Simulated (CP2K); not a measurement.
The system is CuO.

```
Cu O
1.0
     2.90048    0.00000    0.00000
    -0.19482    5.54059    0.00000
    -1.13822   -2.25626    5.04529
Cu O
4 4
Direct
  0.32133 0.95658 0.29054
  0.67867 0.04342 0.70946
  0.32256 0.52186 0.68365
  0.67744 0.47814 0.31635
  0.41767 0.70732 0.00990
  0.41393 0.79268 0.65850
  0.22494 0.34817 0.07342
  0.94346 0.15183 0.25818
```

Base run:

| Quantity | Value |
| --- | --- |
| Program | CP2K 2026.2 |
| Functional | LDA |
| Potentials or basis | POTENTIAL_UZH Cu GTH-PBE-q11, O GTH-PBE-q6; DZVP-MOLOPT-PBE-GTH basis |
| Density cutoff | 11565 eV |
| k mesh | 7 × 4 × 4 |
| Occupations | fermi-dirac, width 0.05 eV |
| Spin | no spin polarisation |

Its results: band gap on the k mesh none (metal or under the smearing width); pressure 49.1 GPa; largest force 17.028 eV/Å.

Q: After a change of settings the same cell gave: band gap on the k mesh none (metal or under the smearing width); pressure 52.0 GPa; largest force 15.598 eV/Å. Which change was it?
A. functional from LDA to PBEsol
B. functional from LDA to RPBE
C. functional from LDA to TASK
D. functional from LDA to revPBE

A: C.

Caveats: the potentials were made for another functional, which shifts forces and pressure; the pressure on the cell as given is tens of GPa; the basis of atomic orbitals isn't converged, which shifts pressures, moduli and gaps; the run has no spin polarisation; semilocal functionals often make such compounds metallic where correlation or magnetic order opens a gap, which also shifts bond lengths.

Runs at the PBE level aren't shown here.

Run times: 6 timed runs behind this (inputs of 8 atoms) took 1.9 to 6.5 min of wall time each (median 2 min), on 2 MPI ranks of Arm Neoverse V2. Of these: LDA single point, 1.9 min; PBEsol single point, 2 min; revPBE single point, 2 min; RPBE single point, 2 min; TASK single point, 6.5 min. Launch command: `OMP_NUM_THREADS=1 mpirun -n 2 cp2k.psmp -i cuo_scf.inp -o cuo_scf.out`. The times give a sense of scale, and aren't a controlled comparison. The hosts were shared with other jobs, which can slow a run.
